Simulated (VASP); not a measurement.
# Settings for InAs: self-consistent run

InAs, P1 (no. 1), 2 atoms in the cell. PBE; PAW potentials In_d, As (PBE set). VASP 6.6.1. The atoms are moved at random off their ideal places.

Wanted: energy within 1 meV/atom; forces within 0.005 eV/Å; pressure within 0.1 GPa.

POSCAR:
```
InAs
1.0
    0.0000000000      3.0180000000      3.0180000000
    3.0180000000      0.0000000000      3.0180000000
    3.0180000000      3.0180000000      0.0000000000
In As
1 1
Direct
    0.0015880000     -0.0003590000      0.0009890000
    0.7473860000      0.7520600000      0.7494470000
```

## One numerical tag moved

| One numerical tag moved | Energy less reference (meV/atom) | Forces, largest deviation (eV/Å) | Pressure (GPa) | SCF iterations | Time (s) |
|---|---|---|---|---|---|
| default | 0.0 | 0.0000 | 4.39 | 16 | 112 |
| LMAXPAW = 0 | 0.0 | 0.0003 | 4.39 | 16 | 106 |
| NDAV = 8 | 0.0 | 0.0000 | 4.39 | 16 | 107 |
| NDAV = 2 | 0.0 | 0.0000 | 4.39 | 16 | 90 |
| RANDOM_GENERATOR = pcg_32 | 0.0 | 0.0000 | 4.39 | 16 | 90 |
| LMAXPAW = -1 | -0.3 | 0.0008 | 4.31 | 14 | 81 |
| EBREAK = 1e-10 | 0.0 | 0.0000 | 4.39 | 16 | 94 |
| NBLK = 64 | 0.0 | 0.0000 | 4.39 | 16 | 92 |
| LASYNC = T | 0.0 | 0.0000 | 4.39 | 16 | 86 |

## Question

For each series: keep the first row unless others stay within half of the tolerance and take at least 30 % less time, and then take the fastest.

## Answer

- one numerical tag moved: default

## The input

INCAR:
```
SYSTEM = InAs
ALGO = Normal ; EDIFF = 1E-7
ENCUT = 520 ; ISIF = 2
ISMEAR = 0 ; LASPH = .True.
LCHARG = .False. ; LREAL = .False.
LWAVE = .False. ; NELM = 100
PREC = Accurate ; SIGMA = 0.02
```

KPOINTS:
```
k-points
0
Gamma
  7 7 7
```

Commands:
```
cat potpaw_PBE.64/In_d/POTCAR potpaw_PBE.64/As/POTCAR > POTCAR
mpirun -np 1 vasp_std > vasp.out
```

The chosen input took VASP 6.6.1 112 s on 1 core (Intel Xeon Platinum 8259CL @ 2.50GHz (Skylake/Cascade Lake)), a shared host.
